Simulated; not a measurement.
# CdAu: changes ranked by their effect on the pressure

```
CELL_PARAMETERS angstrom
3.34000 0.00000 0.00000
0.00000 3.34000 0.00000
0.00000 0.00000 3.34000
ATOMIC_POSITIONS crystal
Cd 0.50000 0.50000 0.50000
Au 0.00000 0.00000 0.00000
```

Atoms are numbered in the order listed.

Structure: COD 9008803, as refined from experiment and not relaxed. It was measured hot, at 673 K.

Theory: DFT, PBE, all-electron LAPW, scalar-relativistic.

Settings: a Γ-centred 10×10×10 k mesh, Fermi–Dirac smearing of 0.03 eV, basis error target 0.5 meV/atom, no spin polarisation.

Spin–orbit coupling is off unless a change turns it on.

In this reference run the pressure is 4.4 GPa (positive in compression). Each change below is made alone, on the same k mesh, with fractional coordinates held unless an atom is moved; x, y and z are the Cartesian axes.

(1) One change shifts the pressure by -2.2 GPa. Which?
A. atom 1 (Cd) moved by (0.0000, 0.0000, 0.0800) Å
B. spin-orbit coupling on
C. volume scaled by 1.02
D. functional pbesol
E. functional lda
F. functional r2scan

Answers

(1) C. The others give: spin-orbit coupling on, -0.7 GPa; functional r2scan, -3.3 GPa; atom 1 (Cd) moved by (0.0000, 0.0000, 0.0800) Å, +0.3 GPa; functional lda, -10.6 GPa; functional pbesol, -6.7 GPa.

Run times: 7 timed runs behind this (inputs of 2 atoms) needed 6.4 s to 4.1 min of wall time each (median 23 s), on one thread of Arm Neoverse V2 (where recorded). Launch command of the longest: `dft run input.yaml --threads 1 --pin off --max-ram 2048MiB --backend cpu --events-out ev --progress --plain --runs-dir out`. Some hosts were shared, so the times are rough. The program was a development build.
